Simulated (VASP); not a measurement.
KMnF3:

```
Mn K F
1.0
     4.18930    0.00000    0.00000
     0.00000    4.18930    0.00000
     0.00000    0.00000    4.18930
Mn K F
1 1 3
Direct
  0.00000 0.00000 0.00000
  0.50000 0.50000 0.50000
  0.00000 0.00000 0.50000
  0.00000 0.50000 0.00000
  0.50000 0.00000 0.00000
```

* Program: VASP 6.6.1
* Task: single point
* Functional: PBE
* Potentials or basis: VASP PAW PBE potentials, release 64 (Mn_pv, K_sv, F)
* Cutoff: 520 eV
* k mesh: 6 × 6 × 6
* Occupations: fermi-dirac, width 0.05 eV
* Spin: collinear spin, ferromagnetic start
* Starting moments: [4.0, 0.0, 0.0, 0.0, 0.0] μB

On this cell: pressure 3.1 GPa; largest force zero by symmetry; net moment 5.00 μB per cell; site moments Mn +4.57; K +0.00; F +0.07 μB; band gap on the k mesh 1.26 eV, indirect (least direct gap 2.03 eV).

The same run follows on a disturbed copy (atoms moved at random, drawn with an rms of 0.05 Å):

```
Mn K F
1.0
     4.18930    0.00000    0.00000
     0.00000    4.18930    0.00000
     0.00000    0.00000    4.18930
Mn K F
1 1 3
Cartesian
  0.0097 -0.0171 0.0294
  2.0996 2.0862 2.1214
  -0.0155 0.0004 2.1147
  -0.0402 2.1006 0.0012
  2.0672 -0.0298 -0.0043
```

Q: What does the disturbed cell give?

A: The energy moves by +1.7 meV/atom; pressure 3.2 GPa; largest force 0.303 eV/Å; net moment 5.00 μB per cell; site moments Mn +4.57; K +0.00; F +0.07 μB; band gap on the k mesh 1.26 eV, indirect (least direct gap 2.03 eV).

Forces in eV/Å, atoms in the order of the input:
```
Mn  -0.251  0.158 -0.065
K   -0.003 -0.005  0.001
F   -0.008  0.018  0.003
F    0.011 -0.211  0.029
F    0.251  0.040  0.032
```

Stress tensor (GPa, compression positive):
```
 3.25  0.00 -0.01
 0.00  3.13  0.01
-0.01  0.01  3.10
```

Caveats: a cell with one magnetic atom can't hold antiferromagnetic order, which such compounds often take.

A k mesh can miss the band edges.

Of two timed runs behind this (PBE single point; inputs of 5 atoms), the shorter needed 51 s of wall time and the longer 4.9 min, on one MPI rank of AMD EPYC 9R45 (Zen 5). Launch command: `mpirun -np 1 vasp_std > vasp.out`. The hosts were shared, so the times are rough.
